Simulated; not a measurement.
Crystal: YMgNi4.

```
Y Ni Mg
1.0
     0.00000    3.47124    3.47124
     3.47124    0.00000    3.47124
     3.47124    3.47124    0.00000
Y Ni Mg
1 4 1
Cartesian
  0.0000 0.0000 0.0000
  2.6142 4.3283 4.3283
  4.3283 4.3283 2.6142
  2.6142 2.6142 2.6142
  4.3283 2.6142 4.3283
  5.2069 5.2069 5.2069
```

The cell comes from a database or a generator and needn't be the stable form of this composition.

```yaml
Program: an electronic-structure code
Task: single point
Functional: PBE
Potentials_or_basis: built-in PAW
Cutoff: "420 eV (not typed: the program's choice for these potentials)"
k_mesh: 7 × 7 × 7
Occupations: fermi-dirac, width 0.05 eV
Spin: collinear spin, ferromagnetic start
Starting_moments: "[0.0, 1.0, 1.0, 1.0, 1.0, 0.0] μB"
```

On this cell: pressure 3.9 GPa; largest force 0.111 eV/Å; net moment 0.00 μB per cell; band gap on the k mesh none (metal or under the smearing width).

The same run follows on a disturbed copy (atoms moved at random, drawn with an rms of 0.05 Å):

```xyz
6
Lattice="0.0000 3.4712 3.4712 3.4712 0.0000 3.4712 3.4712 3.4712 0.0000" Properties=species:S:1:pos:R:3 pbc="T T T"
Y    -0.0263   -0.0276    0.0233
Ni    2.6181    4.3435    4.3488
Ni    4.3204    4.2689    2.6195
Ni    2.6460    2.6053    2.6313
Ni    4.3268    2.5984    4.3125
Mg    5.2040    5.2061    5.2345
```

Problem. What does the disturbed cell give?

Solution. The energy (extrapolated to zero smearing) moves by +7.6 meV/atom; pressure 4.2 GPa; largest force 0.699 eV/Å; net moment 0.00 μB per cell; band gap on the k mesh none (metal or under the smearing width).

Forces on the atoms (eV/Å):
```
Y    0.335  0.121 -0.156
Ni  -0.049 -0.218 -0.019
Ni   0.262  0.628 -0.161
Ni  -0.606 -0.229 -0.105
Ni   0.094 -0.160  0.527
Mg  -0.035 -0.143 -0.086
```

Stress tensor (GPa, compression positive):
```
 4.17  0.47  0.43
 0.47  4.26 -0.16
 0.43 -0.16  4.22
```

Caveats: the starting moments weren't kept.

Of two timed runs behind this (PBE single point; inputs of 6 atoms), the shorter took 34 s of wall time and the longer 6.3 min, on 2 threads of Arm Neoverse V2. Launch command: `dft run input.yaml --threads 2 --pin off --max-ram 5120MiB --backend cpu --events-out ev --progress --plain --runs-dir out`. The hosts were shared with other jobs. The program was a development build.
